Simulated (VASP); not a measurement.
A run of VASP 6.6.1:

File INCAR:

```
PREC = Accurate
ENCUT = 520
EDIFF = 1E-7
ISMEAR = 0
SIGMA = 0.05
LREAL = False
LASPH = True
NELM = 60
ALGO = Fast
ISIF = 2
LWAVE = False
LCHARG = False
GGA = PE
IVDW = 12
NBANDS = 16
```

File KPOINTS:

```
Automatic mesh
0
Gamma
  12 12 12
```

POSCAR

```
HgS
1.0
    0.0000000000      2.7079911987      2.7079911987
    2.7079911987      0.0000000000      2.7079911987
    2.7079911987      2.7079911987      0.0000000000
Hg S
1 1
Direct
    0.0000000000      0.0000000000      0.0000000000
    0.5000000000      0.5000000000      0.5000000000
```

Potentials or basis: VASP PAW PBE potentials, release 64 (Hg, S).

The run is started by

```console
$ cat potpaw_PBE.64/Hg/POTCAR potpaw_PBE.64/S/POTCAR > POTCAR
$ mpirun -np 1 vasp_std > vasp.out
```

Hardware: 1 thread of Intel(R) Xeon(R) Platinum 8559C (Emerald Rapids), with other jobs on the host.

Question: How long does it take, and how much memory?

Answer: Wall time 32 s on 1 thread of Intel(R) Xeon(R) Platinum 8559C (Emerald Rapids), on a shared host, peak memory 0.19 GiB. Counts: scf iterations 14, k points 72.
